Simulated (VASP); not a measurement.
Na2Te: single point with PBE

Na2Te:

```
Na Te
1.0
     0.00000    3.79042    3.79042
     3.79042    0.00000    3.79042
     3.79042    3.79042    0.00000
Na Te
2 1
Direct
  0.25000 0.25000 0.25000
  0.75000 0.75000 0.75000
  0.00000 0.00000 0.00000
```

The cell isn't the ideal one: K replaced by Na, lengths x 0.918, strained and moved within the space group.

* Program: VASP 6.6.1
* Task: single point
* Functional: PBE
* Potentials or basis: VASP PAW PBE potentials, release 64 (Na_pv, Te)
* Cutoff: 520 eV
* k mesh: 4 × 4 × 4
* Occupations: gaussian, width 0.1 eV
* Spin: no spin polarisation

* Pressure: -1.5 GPa
* Band gap on the k mesh: 1.78 eV, direct

Levels at points of the mesh, in eV from the valence-band top:
```
           k point  band 8  band 9  band 10  band 11  band 12  band 13
(0.00, 0.00, 0.00)    0.00    0.00     0.00     1.78     5.48     5.48
(0.50, 0.00, 0.00)   -1.57   -0.17    -0.17     3.16     5.31     5.31
(0.50, 0.50, 0.00)   -1.46   -0.52    -0.52     3.07     3.90     6.89
```

It took 17 s on 1 thread of Intel(R) Xeon(R) 6975P-C (Granite Rapids), with other jobs on the host, peak memory 0.23 GiB.

Caveat: spin-orbit coupling is left out, which moves the levels of the heavy elements.
